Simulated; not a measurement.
The system is HgS.

```
CELL_PARAMETERS angstrom
0.00000 2.92585 2.92585
2.92585 0.00000 2.92585
2.92585 2.92585 0.00000
ATOMIC_POSITIONS crystal
Hg 0.00000 0.00000 0.00000
S 0.75000 0.75000 0.75000
```

Measurements of this composition are mostly on another form, of space group No. 152.

Base run:

- Program: an electronic-structure code
- Functional: RPBE
- Potentials or basis: built-in PAW
- Cutoff: 420 eV (not typed: the program's choice for these potentials)
- k mesh: 8 × 8 × 8
- Occupations: fermi-dirac, width 0.05 eV
- Spin: no spin polarisation

Its results: band gap on the k mesh none (metal or under the smearing width); pressure 6.5 GPa.

**Question.** The run is repeated on the same cell with these changes: functional from RPBE to revPBE. What comes out?

**Answer.** Band gap on the k mesh none (metal or under the smearing width); pressure 5.9 GPa.

Caveats: spin-orbit coupling is left out, which moves the levels of the heavy elements; the PAW data sets come from PBE, with cores solved anew for the run's functional, which leaves a small shift of forces and pressure.

Wall time of the runs with 2 atoms in the input: revPBE band structure, 6 s; RPBE band structure, 6.7 s. They ran on 2 threads of Intel Xeon at 2.5 GHz (Skylake/Cascade Lake). Each time covers all that its run computed. The hosts were shared, and the program was a development build.
